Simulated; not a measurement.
Crystal: GdB2.

```xyz
3
Lattice="3.3020 0.0000 0.0000 -1.6510 2.8596 0.0000 0.0000 0.0000 3.9460" Properties=species:S:1:pos:R:3 pbc="T T T"
Gd    0.0000    0.0000    0.0000
B     0.0000    1.9064    1.9730
B     1.6510    0.9532    1.9730
```

The cell comes from a database or a generator and needn't be the stable form of this composition.

```yaml
Program: an electronic-structure code
Task: relaxation of cell and atoms
Functional: LDA
Potentials_or_basis: built-in PAW
Cutoff: "420 eV (not typed: the program's choice for these potentials)"
k_mesh: 9 × 9 × 7
Occupations: fermi-dirac, width 0.05 eV
Spin: collinear spin, ferromagnetic start
Starting_moments: "[7.0, 0.0, 0.0] μB"
Hubbard_terms: Gd f U = 6 eV
```

At the start: volume 12.42 Å³/atom.

How do energy, volume and symmetry change on relaxing?

It ends after 8 steps and the volume is 11.86 Å³/atom (-4.6 %); space group P6/mmm (No. 191, to 0.05 Å); moment 7.30 μB per cell.

The path:
```csv
step,energy change (eV),largest force (eV/Å),volume (Å³)
1,0.0000,0.0000,37.26
2,-0.0379,0.0000,35.47
3,-0.0400,0.0000,35.57
4,-0.0400,0.0000,35.58
5,-0.0386,0.0000,35.58
6,-0.0386,0.0000,35.57
7,-0.0386,0.0000,35.57
8,-0.0386,0.0000,35.57
```

Final structure:
```
CELL_PARAMETERS angstrom
3.25061 0.00000 0.00000
-1.62530 2.81511 0.00000
0.00000 0.00000 3.88657
ATOMIC_POSITIONS crystal
Gd 0.00000 0.00000 0.00000
B 0.33333 0.66667 0.50000
B 0.66667 0.33333 0.50000
```

Caveat: the magnetic or orbital state may not be the lowest; the plane-wave basis is chosen anew once the cell has moved, so the energies of steps on either side of that aren't comparable; a cell with one magnetic atom can't hold antiferromagnetic order, which such compounds often take; the PAW data sets come from PBE, with cores solved anew for the run's functional, which leaves a small shift of forces and pressure.

The LDA+U cell relaxation behind this (3 atoms in its input) took 26 s (wall time) on 2 threads of Arm Neoverse V1, with a peak memory of 0.43 GiB. The command was `dft run input.yaml --threads 2 --pin off --max-ram 5632MiB --backend cpu --events-out ev --progress --plain --runs-dir out`. The host was shared with other jobs. The program was a development build.
